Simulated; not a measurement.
## Li2Se: the effect of functional

Crystal: Li2Se.

```
Se Li
1.0
     0.00000    3.00250    3.00250
     3.00250    0.00000    3.00250
     3.00250    3.00250    0.00000
Se Li
1 2
Direct
  0.00000 0.00000 0.00000
  0.75000 0.75000 0.75000
  0.25000 0.25000 0.25000
```

Alike in all runs:

- Program: an electronic-structure code
- Task: band structure
- Potentials or basis: all-electron LAPW, scalar-relativistic
- Basis error allowed: 0.002 eV/atom
- k mesh: 8 × 8 × 8
- Occupations: fermi-dirac, width 0.05 eV
- Spin: no spin polarisation

Q: One run gave: gap on the mesh 2.84 eV; pressure -1.0 GPa. Which functional did it use?
A. PBEsol
B. PBE
C. LDA

A: A.

```tsv
functional	cutoff	gap on the mesh (eV)	pressure (GPa)
PBE	150 eV	2.98	0.0
LDA	151 eV	2.81	-2.6
PBEsol	151 eV	2.84	-1.0
```

A k mesh can miss the band edges.

Not every run made on this cell is shown here.

Cost: 3 timed runs behind this (inputs of 3 atoms) needed 2.8 to 3.8 s of wall time each, on 2 threads of Intel Xeon Platinum 8375C (Ice Lake). The hosts were shared, so the times are rough. The program was a development build.
